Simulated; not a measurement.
## A failed SCF run of CuO

We look at CuO: an experimental structure (space group Cc), with 4 atoms per cell. Sizeable forces remain on the atoms, so the positions aren't those of the computed minimum. Source: COD entry 9016326; it may be a high-temperature, high-pressure or metastable form.

All numbers below come from DFT, PBE, PAW, plane waves, scalar-relativistic.

```yaml
crystal:
  lattice:
    - [2.34635, -1.71415, 0.0]
    - [2.34635, 1.71415, 0.0]
    - [-0.85192, 0.0, 5.06587]
  atoms:
    - { symbol: Cu, position: [0.0033, 0.4967, 0.0] }
    - { symbol: Cu, position: [0.4967, 0.0033, 0.5] }
    - { symbol: O, position: [0.5719, 0.4073, 0.2602] }
    - { symbol: O, position: [0.4073, 0.5719, 0.7602] }
hamiltonian:
  xc: pbe
  pseudopotentials: { kind: paw }
basis:
  ecutwfc: 420
kpoints:
  mp_grid: { grid: [8, 8, 4] }
scf:
  occupations: { method: fermi_dirac, width: 0.03 }
  lower_state_search: "off"
  algorithm: density_mixing
  max_iter: 80
  mixing: { algorithm: anderson, ndim: 1, beta: 0.5, preconditioner: none }
output:
  forces: true
  stress: true
```

The starting density is a sum of atomic densities corrected by a trained network, so it is already close to self-consistency.

A semilocal functional without U tends to delocalise d and f electrons, and can give a metal where the real compound is an insulator.

The run was started with:
```sh
dft run input.yaml --threads 2 --pin off --max-ram 5120MiB --backend cpu --events-out ev --progress --plain --runs-dir out
```

Wall time and machine: 96 s on 2 threads of Arm Neoverse V2, on a shared host, peak memory 0.29 GiB.

```
SCF iter   1: F=—  HF=-14382.290381 eV  |F-HF|=—  |Δ(HF+E_count)|=         —  Δρ=5.08e-3  dr2=2.60e-3  ethr=1.77e-3  ⟨swp⟩=5.6  Hψ=7858  notcnv=0
SCF iter   2: F=—  HF=-14382.289866 eV  |F-HF|=—  |Δ(HF+E_count)|=   5.15e-4  Δρ=1.99e-3  dr2=3.87e-4  ethr=5.19e-6  ⟨swp⟩=2.0  Hψ=4337  notcnv=0
SCF iter   3: F=—  HF=-14382.289850 eV  |F-HF|=—  |Δ(HF+E_count)|=   1.66e-5  Δρ=8.11e-4  dr2=6.17e-5  ethr=7.73e-7  ⟨swp⟩=2.0  Hψ=3524  notcnv=0
SCF iter   4: F=—  HF=-14382.289920 eV  |F-HF|=—  |Δ(HF+E_count)|=   7.09e-5  Δρ=3.62e-4  dr2=1.28e-5  ethr=1.23e-7  ⟨swp⟩=2.1  Hψ=3596  notcnv=0
SCF iter   5: F=—  HF=-14382.289929 eV  |F-HF|=—  |Δ(HF+E_count)|=   8.62e-6  Δρ=2.17e-4  dr2=7.99e-6  ethr=2.56e-8  ⟨swp⟩=2.6  Hψ=3739  notcnv=0
SCF iter   6: F=—  HF=-14382.289934 eV  |F-HF|=—  |Δ(HF+E_count)|=   5.35e-6  Δρ=2.81e-4  dr2=2.15e-5  ethr=1.60e-8  ⟨swp⟩=2.0  Hψ=4064  notcnv=0
SCF iter   7: F=—  HF=-14382.289945 eV  |F-HF|=—  |Δ(HF+E_count)|=   1.05e-5  Δρ=4.95e-4  dr2=6.98e-5  ethr=1.60e-8  ⟨swp⟩=2.0  Hψ=4239  notcnv=0
[... 66 iterations left out ...]
SCF iter  74: F=—  HF=-14492.089300 eV  |F-HF|=—  |Δ(HF+E_count)|=    1.30e2  Δρ=1.37e0  dr2=5.34e2  ethr=1.60e-8  ⟨swp⟩=15.2  Hψ=25739  notcnv=0  defer=24
SCF iter  75: F=—  HF=-14622.000240 eV  |F-HF|=—  |Δ(HF+E_count)|=    1.30e2  Δρ=1.37e0  dr2=5.34e2  ethr=1.60e-8  ⟨swp⟩=12.5  Hψ=21198  notcnv=0  defer=16
SCF iter  76: F=—  HF=-14492.089235 eV  |F-HF|=—  |Δ(HF+E_count)|=    1.30e2  Δρ=1.37e0  dr2=5.34e2  ethr=1.60e-8  ⟨swp⟩=15.4  Hψ=25616  notcnv=0  defer=23
SCF iter  77: F=—  HF=-14622.000293 eV  |F-HF|=—  |Δ(HF+E_count)|=    1.30e2  Δρ=1.37e0  dr2=5.34e2  ethr=1.60e-8  ⟨swp⟩=12.7  Hψ=21338  notcnv=0  defer=13
SCF iter  78: F=—  HF=-14492.089339 eV  |F-HF|=—  |Δ(HF+E_count)|=    1.30e2  Δρ=1.37e0  dr2=5.34e2  ethr=1.60e-8  ⟨swp⟩=7.4  Hψ=33159  notcnv=0
SCF iter  79: F=—  HF=-14622.000011 eV  |F-HF|=—  |Δ(HF+E_count)|=    1.30e2  Δρ=1.37e0  dr2=5.34e2  ethr=1.60e-8  ⟨swp⟩=1.8  Hψ=24107  notcnv=0
SCF iter  80: F=—  HF=-14492.089309 eV  |F-HF|=—  |Δ(HF+E_count)|=    1.30e2  Δρ=1.37e0  dr2=5.34e2  ethr=1.60e-8  ⟨swp⟩=6.8  Hψ=36471  notcnv=0
did not converge after 80 iterations: dr2 = 5.34e2 (threshold 1.00e-7), under the density mixer `anderson` [...]
```

Task: Diagnose the failure and say what to change.

Result: The run falls into a cycle of 2 steps and the residual stays around 5e+02 eV: the energy estimate swings by 130 eV, as each step overshoots and the next one undoes it. The setting at fault is “linear mixing, β 0.5, no preconditioner”: with the default settings (MSR1 mixing, preconditioner Kerker) the same cell converges in 7 iterations, with no gap on the k-mesh. This is charge sloshing: the cell is metallic, its longest edge is 5.1 Å, and without a preconditioner the long-wavelength part of the density residual is amplified at each step. Changes that cure it: mixing history raised to 8 (7 iterations); Kerker preconditioner added (14 iterations); a switch to direct minimisation allowed after 20 iterations, with a limit of 80 (28 iterations); β lowered to 0.125 (34 iterations).
